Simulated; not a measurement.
Method: DFT PBE, scalar-relativistic, plane waves, PAW, and for the lanthanide a 4f-in-core norm-conserving potential. All cells share a 660 eV cutoff and Γ-centred k meshes spaced about 0.3 Å⁻¹ or finer (0.25 for metals, 2π included). No spin polarisation in the final relaxations.

All energies are static (0 K, no zero-point motion). All come from trial cells, and lower structures may exist.

Question: These unrelaxed guesses for NdAs are each relaxed within their symmetry. Order them by the energy at which they end, lowest first.
A.

Space group Cmmm (No. 65). a = 4.812 Å, b = 7.159 Å, c = 3.700 Å, α = 90.00°, β = 90.00°, γ = 90.00°
```csv
atom,site,symmetry,x,y,z
Nd,2d,mmm,0.0000,0.0000,0.5000
As,2b,mmm,0.5000,0.0000,0.0000
```

B.

Space group Fm-3m (No. 225). a = 5.917 Å, b = 5.917 Å, c = 5.917 Å, α = 90.00°, β = 90.00°, γ = 90.00°
```
atom  site  symmetry       x       y       z
  Nd    4a      m-3m  0.0000  0.0000  0.0000
  As    4b      m-3m  0.5000  0.0000  0.0000
```

C.

Space group P2_1/m (No. 11). a = 3.664 Å, b = 5.182 Å, c = 6.129 Å, α = 90.00°, β = 106.38°, γ = 90.00°
| atom | site | symmetry | x | y | z |
| --- | --- | --- | --- | --- | --- |
| Nd | 2e | m | 0.8624 | 0.2500 | 0.2133 |
| As | 2e | m | 0.5870 | 0.2500 | 0.6841 |

Answer: B (ends in Fm-3m, rock salt type, 0 meV/atom), C (ends in Cmcm, 203 meV/atom), A (ends in Cmmm, 0.39 eV/atom).

With atoms moved at random, Fm-3m came back. Without a clear test, and held by symmetry: Cmcm and Cmmm. The Fm-3m cell has the structure into which a cell as deposited in COD relaxes. Some types were kept out of the candidates beforehand, so the set may lack a known form.

The lanthanide is trivalent by construction, without f bands, f moments or other valences.

Time and hardware: 8 of the runs behind this (PBE cell relaxation; inputs of 2 to 4 atoms) took 6.8 s to 3.8 min of wall time each (median 40 s), on one thread of Arm Neoverse V2. Launch command: `dft run input.yaml --threads 1 --pin off --max-ram 2816MiB --backend cpu --events-out ev --progress --plain --runs-dir out`. The hosts were shared, so the times are rough. The program was a development build.
